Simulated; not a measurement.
**TaAl3 (I4/mmm) under several functionals**

Plane-wave DFT with scalar-relativistic PAW potentials. The same structure was relaxed (cell and atoms, symmetry kept) in separate runs at each level. No spin polarisation.

**Question.** How do the levels LDA, PBE, PBEsol, r2SCAN compare?

**Answer.**
```tsv
level	cutoff (eV)	k mesh	V (Å³/atom)	a (Å)	c (Å)	B0 (GPa)
LDA	420	16×16×16	15.206	3.796	8.441	–
PBEsol	420	16×16×16	15.584	3.829	8.503	139
r2SCAN	500	16×16×16	15.643	3.836	8.504	–
PBE	420	16×16×16	15.945	3.859	8.565	–
```

The usual order of volumes, LDA < PBEsol < PBE, holds here (15.206, 15.584, 15.945 Å³/atom). As a rule LDA overbinds; PBEsol, built on the gradient expansion of slowly varying densities, lies between LDA and PBE; PBE's stronger gradient term for exchange weakens bonds. r2SCAN lies 1.9 % under PBE in volume.

Spin–orbit coupling is left out, which can shift energies with elements as heavy as these.

Time and hardware: 11 of the runs behind this (inputs of 4 atoms) needed 39 s to 3.2 min of wall time each (median 77 s), on 1 to 2 threads of Arm Neoverse V1. The hosts were shared, so the times are rough. The program was a development build.
